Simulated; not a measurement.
# Cu2O (Cuprite) (Pn-3m): notebook

The runs below take Cu2O (Cuprite) through single point, equation of state, with PBE+D4.

All numbers are computed with an electronic-structure code; they aren't measurements. Logs are shortened: lines on timing, memory, paths and dates and some standing lists are left out, and cuts for length are marked.

**The experiment to reproduce.**

From “Phonons, Nature of Bonding and Their Relation to Anomalous Thermal Expansion Behavior of M2O (M=Au, Ag, Cu)”, 2013, arxiv:1311.4701, for a bulk crystal of Cu2O: bulk modulus 112 GPa.

How close the calculation comes is told below.

### 1 The crystal as given

It takes space group Pn-3m (No. 224, cubic). The conventional cell has a = 4.260 Å, b = 4.260 Å, c = 4.260 Å, α = 90.00°, β = 90.00°, γ = 90.00°. Cu (site symmetry -3m) has 2 O at 1.84 Å as nearest neighbours. O (site symmetry -43m) has 4 Cu at 1.84 Å as nearest neighbours.

### 2 Single point, PBE+D4, 12.11 Å³/atom (volume scaled by 0.94)

Input file input.yaml:

```yaml
crystal:
  lattice:
    - [4.1730368231, 0.0, 0.0]
    - [0.0, 4.1730368231, 0.0]
    - [0.0, 0.0, 4.1730368231]
  atoms:
    - { symbol: Cu, position: [0.75, 0.25, 0.75] }
    - { symbol: Cu, position: [0.75, 0.75, 0.25] }
    - { symbol: Cu, position: [0.25, 0.75, 0.75] }
    - { symbol: Cu, position: [0.25, 0.25, 0.25] }
    - { symbol: O, position: [0.5, 0.5, 0.5] }
    - { symbol: O, position: [0.0, 0.0, 0.0] }
hamiltonian:
  xc: pbe
  pseudopotentials: { kind: paw }
  dispersion: d4
kpoints:
  mp_grid: { grid: [6, 6, 6] }
scf:
  occupations: { method: fermi_dirac, width: 0.05 }
output:
  forces: true
  stress: true
  eigenvalues: true
  write_density: true
  write_potential: true
  elf: true
  volumetric_format: npy
```

Potentials or basis: built-in PAW.

Run with:

```bash
$ dft run input.yaml --threads 2 --pin off --max-ram 5120MiB --backend cpu --events-out ev --progress --plain --runs-dir out
```

Standard output:

```text
Warning: RAYON_NUM_THREADS=2 ignored (pool sized by the plan → 2); use --threads N
Engine: dft, aarch64-unknown-linux-gnu
Pseudopotentials: kind: paw
Pseudopotential: Cu, paw, valence charge 19, recommended cutoff 420 eV (normal), Cu.paw
Pseudopotential: O, paw, valence charge 6, recommended cutoff 420 eV (normal), O.paw
Functional definition: PBE
  parameter kappa = 0.804
  parameter beta = 0.06672455060314922
  exchange = pbe_x(kappa = kappa, mu = beta*pi^2/3)
  correlation = pbe_c(beta = beta)
Crystal: 6 atoms, lattice volume = 72.670 Å³
Basis set: ecut = 420 eV, 1365 PW (Γ), exchange–correlation on 60×60×60 points (8 copies of the dense FFT grid, shifted against one another)
Bands: 53, of which v1, the nominal top of the filled ones, is band 44 counted from 1 (43 counted from 0)
Symmetry: 48 space group operations
Space group: Pn-3m (ITA 224), of the structure as read, at distance tolerance 4.2e-5 Å
k-points: 20 of 216
Non-local potential: Cu, projectors of the file, l = 0: 3, l = 1: 2, l = 2: 3, l = 3: 1
Non-local potential: O, projectors of the file, l = 0: 2, l = 1: 2, l = 2: 1
PAW form: soft (Blöchl's): semilocal exchange-correlation on the pseudo side does not see the compensation charge
PAW one-centre angular grid: Cu, 590 points (default); XC on 64 Gauss nodes
PAW one-centre angular grid: O, 110 points (default); XC on 64 Gauss nodes
Initial density: superposition of atomic densities (neutral atoms: chi_scale 0, normalization atom), corrected by the library's trained network
Initial wavefunctions: pseudopotential atomic-orbital guess
Functional: x = pbe(κ = 0.804, μ = 0.2195149727645171), c = pbe(β = 0.06672455060314922)
SCF iter   1: F=—  HF=-27634.873623 eV  |F-HF|=—  |Δ(HF+E_count)|=         —  Δρ=1.55e-3  dr2=1.25e-3  ethr=1.77e-3  ⟨swp⟩=6.1  Hψ=3836  notcnv=0  defer=2
preconditioner: auto → Resta (q_TF=auto, 2.817 Å⁻¹)  ε∞=10.7  [insulator: Δε(μ)=0.684 eV  Ē_g=10.465 eV  σ=0.050 eV  W_gap=1.00  n_scr=26 (ndim 8)  ℏωp=32.6 eV  f_vac=0.015  D(μ)=0.00/eV (n_scr^D=0)  ε∞_Penn≈10.7]
SCF iter   2: F=—  HF=-27634.874176 eV  |F-HF|=—  |Δ(HF+E_count)|=   5.53e-4  Δρ=7.14e-4  dr2=2.81e-4  ethr=1.42e-6  ⟨swp⟩=3.5  Hψ=2284  notcnv=0  defer=10
SCF iter   3: F=—  HF=-27634.874458 eV  |F-HF|=—  |Δ(HF+E_count)|=   2.82e-4  Δρ=9.32e-4  dr2=3.75e-4  ethr=3.20e-7  ⟨swp⟩=2.0  Hψ=1810  notcnv=0  defer=10
SCF iter   4: F=—  HF=-27634.874390 eV  |F-HF|=—  |Δ(HF+E_count)|=   6.81e-5  Δρ=2.02e-4  dr2=2.37e-5  ethr=3.20e-7  ⟨swp⟩=2.0  Hψ=1433  notcnv=0  defer=10
SCF iter   5: F=—  HF=-27634.874233 eV  |F-HF|=—  |Δ(HF+E_count)|=   1.57e-4  Δρ=1.06e-4  dr2=5.55e-6  ethr=2.70e-8  ⟨swp⟩=2.6  Hψ=1668  notcnv=0  defer=10
SCF iter   6: F=—  HF=-27634.874234 eV  |F-HF|=—  |Δ(HF+E_count)|=   8.41e-7  Δρ=3.23e-5  dr2=4.69e-7  ethr=6.31e-9  ⟨swp⟩=2.2  Hψ=1538  notcnv=0  defer=10
SCF iter   7: F=-27634.874234 eV  HF=-27634.874234 eV  |F-HF|=3.34e-8  |Δ(HF+E_count)|=   4.46e-8  Δρ=8.79e-6  dr2=2.81e-8  ethr=1.14e-10  ⟨swp⟩=10.4  Hψ=6840  notcnv=0
SCF 1 converged in 7 iterations: F = -27634.874234 eV  dr2 = 2.81e-8
SCF converged after 7 iterations
Free energy (F): -27634.874234 eV
Harris-Foulkes:  -27634.874234 eV  (|F-HF|=3.34e-8)
Internal energy: -27634.874212 eV  (E = F + TS)
E sigma→0 (E₀):  -27634.874223 eV
Entropy (-TS):   -0.000022 eV (-0.004 meV/atom)
Fermi energy:    12.503219 eV
--- Per-component energies (eV) ---
  E_band       = -1754.703707
  E_kinetic    = 1549.504085
  E_local      = -19304.662470  (includes V_loc(G=0)·N_el)
  E_nonlocal   = 1673.272141
  E_hartree    = 8433.744940
  E_xc         = -501.039843
  E_vxc        = -644.308958  (∫ρ·V_xc dr)
  E_paw        = -6978.032602  (= ΣΔE_a)
  E_vpaw       = -1896.026504  (= ΣTr[D̂ρ^β])
  E_aug_tail   = 0.006270  (compensation charges beyond the density's cutoff)
  E_ewald      = -12505.546007
  E_disp       = -2.120726  (pairwise vdW)
  E_smearing   = -0.000022  (= −TS)
  E_closure    = -0.000000  (closes the sum)
  Σ components = -27634.874234   (vs F -27634.874234, Δ=0.00e0)
--- Forces (eV/Å), atoms counted from 1 ---
  atom   1  Cu     0.00000000    -0.00000000     0.00000000
  atom   2  Cu     0.00000000    -0.00000000     0.00000000
  atom   3  Cu     0.00000000    -0.00000000     0.00000000
  atom   4  Cu     0.00000000    -0.00000000    -0.00000000
  atom   5  O      0.00000000     0.00000000     0.00000000
  atom   6  O     -0.00000000    -0.00000000    -0.00000000
  max |Σ_I F_I| component: 1.62e-28 eV/Å
--- Stress (GPa, compression-positive) ---
        8.027791       0.000000       0.000000
        0.000000       8.027791       0.000000
        0.000000       0.000000       8.027791
  P = ⅓ Tr σ = 8.0278 GPa (80.278 kbar)
--- Band table (eV; the first three rows and the last of 20) ---
  k-point 0: bands = ["-100.1662", "-100.1640", "-100.1640", "-100.1640", "-57.7443", "-57.7251", "-57.7251", "-57.7251", "-57.4813", "-57.4813", "-57.4711", "-57.4711", "-57.4711", "-57.4666", "-57.4666", "-57.4666", "-8.6278", "-7.7452", "4.2677", "4.2677", "4.2677", "6.8071", "6.9129", "6.9129", "6.9129", "8.7745", "8.7745", "8.9186", "8.9186", "8.9186", "9.9015", "9.9015", "10.0285", "10.0285", "10.0285", "10.1814", "10.1814", "10.1814", "10.4102", "10.4102", "10.4102", "12.1169", "12.1169", "12.1169", "12.7987", "13.1063", "13.1063", "20.4054", "20.4054", "20.4054", "21.5811", "21.5811", "21.5811"]
  k-point 1: bands = ["-100.1661", "-100.1642", "-100.1641", "-100.1641", "-57.7431", "-57.7264", "-57.7251", "-57.7251", "-57.4806", "-57.4803", "-57.4718", "-57.4709", "-57.4709", "-57.4676", "-57.4669", "-57.4669", "-8.5688", "-7.8039", "4.3472", "4.3785", "4.3785", "6.2708", "6.6225", "6.6225", "7.2934", "8.8278", "8.9193", "8.9549", "9.1350", "9.1350", "9.8867", "9.9232", "9.9628", "10.0680", "10.0680", "10.0715", "10.2461", "10.2461", "10.2562", "10.3826", "10.3826", "11.1094", "12.0417", "12.0417", "13.0412", "13.5857", "14.1925", "19.8843", "20.2083", "20.2578", "20.2578", "20.9852", "20.9852"]
  k-point 2: bands = ["-100.1657", "-100.1646", "-100.1641", "-100.1641", "-57.7396", "-57.7299", "-57.7251", "-57.7251", "-57.4787", "-57.4777", "-57.4736", "-57.4704", "-57.4704", "-57.4704", "-57.4674", "-57.4674", "-8.4070", "-7.9649", "4.5932", "4.6783", "4.6783", "5.6020", "6.0571", "6.0571", "7.7586", "8.8115", "8.9916", "9.2637", "9.4914", "9.4914", "9.6655", "9.7599", "9.8526", "9.9829", "10.0120", "10.0120", "10.1538", "10.1785", "10.2998", "10.2998", "10.5735", "10.5735", "11.8399", "11.8399", "13.6987", "14.7415", "14.9405", "18.1625", "19.9695", "19.9695", "20.0168", "20.1962", "20.1962"]
  k-point 19: bands = ["-100.1648", "-100.1645", "-100.1645", "-100.1645", "-57.7451", "-57.7249", "-57.7249", "-57.7249", "-57.4803", "-57.4803", "-57.4803", "-57.4672", "-57.4672", "-57.4669", "-57.4669", "-57.4669", "-8.4188", "-7.8368", "4.3849", "4.3849", "4.3849", "5.9444", "5.9444", "5.9444", "8.5513", "8.5513", "8.5513", "9.3266", "9.3266", "9.5961", "9.5961", "9.5961", "9.9755", "9.9755", "9.9755", "10.1955", "10.1955", "10.1955", "10.3507", "10.3507", "11.0716", "11.4948", "11.4948", "11.4948", "14.4389", "14.4389", "14.4389", "17.2102", "17.2102", "17.2102", "19.3185", "20.4251", "26.3863"]
```

It took 3.3 s on 2 threads of Arm Neoverse V2, shared host; peak memory 0.37 GiB.

Results:

| Quantity | Value |
| --- | --- |
| Free energy | -27634.8742 eV |
| Pressure | 8.0 GPa |
| Band gap on the k mesh | 0.68 eV, direct |

Caveat: the pressure holds a Pulay correction of +0.4 GPa for the finite cutoff.

### 3 Single point, PBE+D4, 12.37 Å³/atom (volume scaled by 0.96)

Changes to input.yaml since step 2:

```diff
@@ -2,5 +2,5 @@
   lattice:
-    - [4.1730368231, 0.0, 0.0]
-    - [0.0, 4.1730368231, 0.0]
-    - [0.0, 0.0, 4.1730368231]
+    - [4.2024253747, 0.0, 0.0]
+    - [0.0, 4.2024253747, 0.0]
+    - [0.0, 0.0, 4.2024253747]
   atoms:
@@ -24,5 +24 @@
   eigenvalues: true
-  write_density: true
-  write_potential: true
-  elf: true
-  volumetric_format: npy
```

Potentials or basis: built-in PAW.

Run with:

```bash
$ dft run input.yaml --threads 2 --pin off --max-ram 5120MiB --backend cpu --events-out ev --progress --plain --runs-dir out
```

Run time: 2.5 s. Hardware: 2 threads of Arm Neoverse V2, shared host; peak memory 0.37 GiB.

The run converged. Its results:

- Free energy: -27634.9356 eV
- Pressure: 4.8 GPa
- Band gap on the k mesh: 0.63 eV, direct

Caveat: the pressure holds a Pulay correction of +0.4 GPa for the finite cutoff.

### 4 Single point, PBE+D4, 12.63 Å³/atom (volume scaled by 0.98)

Changes to input.yaml since step 3:

```diff
@@ -2,5 +2,5 @@
   lattice:
-    - [4.2024253747, 0.0, 0.0]
-    - [0.0, 4.2024253747, 0.0]
-    - [0.0, 0.0, 4.2024253747]
+    - [4.2314085345, 0.0, 0.0]
+    - [0.0, 4.2314085345, 0.0]
+    - [0.0, 0.0, 4.2314085345]
   atoms:
```

Run with:

```bash
$ dft run input.yaml --threads 2 --pin off --max-ram 5120MiB --backend cpu --events-out ev --progress --plain --runs-dir out
```

Run time: 2.5 s. Hardware: 2 threads of Arm Neoverse V2, shared host; peak memory 0.37 GiB.

The run converged. Its results:

| Quantity | Value |
| --- | --- |
| Free energy | -27634.9679 eV |
| Pressure | 2.0 GPa |
| Band gap on the k mesh | 0.58 eV, direct |

Caveat: the pressure holds a Pulay correction of +0.4 GPa for the finite cutoff.

### 5 Single point, PBE+D4, 12.88 Å³/atom

Changes to input.yaml since step 4:

```diff
@@ -2,5 +2,5 @@
   lattice:
-    - [4.2314085345, 0.0, 0.0]
-    - [0.0, 4.2314085345, 0.0]
-    - [0.0, 0.0, 4.2314085345]
+    - [4.26, 0.0, 0.0]
+    - [0.0, 4.26, 0.0]
+    - [0.0, 0.0, 4.26]
   atoms:
```

Run with:

```bash
$ dft run input.yaml --threads 2 --pin off --max-ram 5120MiB --backend cpu --events-out ev --progress --plain --runs-dir out
```

Wall time 2.6 s (2 threads of Arm Neoverse V2, shared host); peak memory 0.37 GiB.

Results (log left out):

| Item | Value |
| --- | --- |
| Free energy | -27634.9743 eV |
| Pressure | -0.6 GPa |
| Band gap on the k mesh | 0.53 eV, direct |

Caveat: the pressure holds a Pulay correction of +0.4 GPa for the finite cutoff.

### 6 Single point, PBE+D4, 13.14 Å³/atom (volume scaled by 1.02)

Changes to input.yaml since step 5:

```diff
@@ -2,5 +2,5 @@
   lattice:
-    - [4.26, 0.0, 0.0]
-    - [0.0, 4.26, 0.0]
-    - [0.0, 0.0, 4.26]
+    - [4.2882127427, 0.0, 0.0]
+    - [0.0, 4.2882127427, 0.0]
+    - [0.0, 0.0, 4.2882127427]
   atoms:
```

Potentials or basis: built-in PAW.

Run with:

```bash
$ dft run input.yaml --threads 2 --pin off --max-ram 5120MiB --backend cpu --events-out ev --progress --plain --runs-dir out
```

Wall time 2.6 s (2 threads of Arm Neoverse V2, shared host); peak memory 0.37 GiB.

The run converged. Its results:

* Free energy: -27634.9573 eV
* Pressure: -2.9 GPa
* Band gap on the k mesh: 0.49 eV, direct

Caveat: the pressure holds a Pulay correction of +0.4 GPa for the finite cutoff.

### 7 Single point, PBE+D4, 13.40 Å³/atom (volume scaled by 1.04)

Changes to input.yaml since step 6:

```diff
@@ -2,5 +2,5 @@
   lattice:
-    - [4.2882127427, 0.0, 0.0]
-    - [0.0, 4.2882127427, 0.0]
-    - [0.0, 0.0, 4.2882127427]
+    - [4.3160590603, 0.0, 0.0]
+    - [0.0, 4.3160590603, 0.0]
+    - [0.0, 0.0, 4.3160590603]
   atoms:
```

Run with:

```bash
$ dft run input.yaml --threads 2 --pin off --max-ram 5120MiB --backend cpu --events-out ev --progress --plain --runs-dir out
```

It took 2.6 s on 2 threads of Arm Neoverse V2, shared host; peak memory 0.37 GiB.

The run converged. Its results:

* Free energy: -27634.9198 eV
* Pressure: -4.9 GPa
* Band gap on the k mesh: 0.45 eV, direct

Caveat: the pressure holds a Pulay correction of +0.4 GPa for the finite cutoff.

### 8 Single point, PBE+D4, 13.66 Å³/atom (volume scaled by 1.06)

Changes to input.yaml since step 7:

```diff
@@ -2,5 +2,5 @@
   lattice:
-    - [4.3160590603, 0.0, 0.0]
-    - [0.0, 4.3160590603, 0.0]
-    - [0.0, 0.0, 4.3160590603]
+    - [4.3435506235, 0.0, 0.0]
+    - [0.0, 4.3435506235, 0.0]
+    - [0.0, 0.0, 4.3435506235]
   atoms:
```

Run with:

```bash
$ dft run input.yaml --threads 2 --pin off --max-ram 5120MiB --backend cpu --events-out ev --progress --plain --runs-dir out
```

It took 2.6 s on 2 threads of Arm Neoverse V2, shared host; peak memory 0.38 GiB.

Results (log left out):

```yaml
Free_energy: -27634.8641 eV
Pressure: -6.7 GPa
Band_gap_on_the_k_mesh: 0.41 eV, direct
```

Caveat: the pressure holds a Pulay correction of +0.4 GPa for the finite cutoff.

### 9 Equation of state, PBE+D4

Potentials or basis: built-in PAW.

This step only gathers the single runs of the series.

What came out:

- Equilibrium volume: 12.82 Å³/atom
- Bulk modulus: 123 GPa
- Pressure derivative of the bulk modulus: 4.8

Energy against volume, from the lowest point:
| volume (Å³/atom) | energy (meV/atom) |
| --- | --- |
| 12.112 | 16.68 |
| 12.369 | 6.44 |
| 12.627 | 1.07 |
| 12.885 | 0.00 |
| 13.142 | 2.84 |
| 13.400 | 9.09 |
| 13.658 | 18.37 |

Caveat: the run has no spin polarisation.

### 10 How close it comes

Step 9. Against the measured bulk modulus of Cu2O, 112 GPa (quoted in “Phonons, Nature of Bonding and Their Relation to Anomalous Thermal Expansion Behavior of M2O (M=Au, Ag, Cu)”, 2013, arxiv:1311.4701), the calculated 123 GPa is off by +9.5 %. The fit is for a static lattice scaled at fixed shape and fixed fractional positions.
